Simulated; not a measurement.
Geometry optimisation: input, command and trajectory.

```yaml
crystal:
  lattice:
    - [2.9209052019, 0.0, 0.0]
    - [0.0, 2.9209052019, 0.0]
    - [0.0, 0.0, 3.5976351005]
  atoms:
    - { symbol: Zn, position: [0.5, 0.5, 0.5] }
    - { symbol: Pt, position: [0.0, 0.0, 0.0] }
basis:
  ecutwfc: 420
kpoints:
  mp_grid: { grid: [14, 14, 12] }
hamiltonian:
  xc: pbesol
scf:
  occupations: { method: gaussian, width: 0.1 }
output:
  forces: true
  stress: true
  eigenvalues: true
relax:
  adjacent_minimum: "off"
  f_tol: 0.01
  max_steps: 30
  cell: { stress_tol: 0.1, fix: [volume] }
```

```bash
dft run input.yaml --threads 1 --pin off --max-ram 2560MiB --backend cpu --events-out ev --progress --plain --runs-dir out
```

All numbers below come from DFT PBEsol, scalar-relativistic, plane waves, PAW.

The volume is held at 1.1 times that of the relaxed cell.

Of 3 frames 3 are shown, positions in Å and forces in eV/Å; the SCF threshold varies from step to step. Steps run on the plane waves of an earlier cell, with a Pulay correction in the pressure. The basis is chosen afresh for the last frame, the zero of the energies, and at times for earlier ones too; energy and pressure step there, also at an unchanged geometry.

```xyz
2
Lattice="2.9209 0.0000 0.0000 0.0000 2.9209 0.0000 0.0000 0.0000 3.5976" Properties=species:S:1:pos:R:3:forces:R:3 pbc="T T T" step=1 free_energy_over_end_meV_per_atom=0.10 pressure_GPa=-15.12
Zn    1.4605    1.4605    1.7988    0.0000    0.0000    0.0000
Pt    0.0000    0.0000    0.0000    0.0000    0.0000    0.0000
2
Lattice="2.9161 0.0000 0.0000 0.0000 2.9161 0.0000 0.0000 0.0000 3.6096" Properties=species:S:1:pos:R:3:forces:R:3 pbc="T T T" step=2 free_energy_over_end_meV_per_atom=0.00 pressure_GPa=-15.09
Zn    1.4580    1.4580    1.8048    0.0000    0.0000    0.0000
Pt    0.0000    0.0000    0.0000    0.0000    0.0000    0.0000
2
Lattice="2.9161 0.0000 0.0000 0.0000 2.9161 0.0000 0.0000 0.0000 3.6096" Properties=species:S:1:pos:R:3:forces:R:3 pbc="T T T" step=3 free_energy_over_end_meV_per_atom=0.00 pressure_GPa=-15.09
Zn    1.4580    1.4580    1.8048    0.0000    0.0000    0.0000
Pt    0.0000    0.0000    0.0000    0.0000    0.0000    0.0000
```

Time: 24 s on 1 thread of Arm Neoverse V1, on a shared host, peak memory 0.42 GiB.

Spin–orbit coupling is left out, which can shift energies with elements as heavy as these.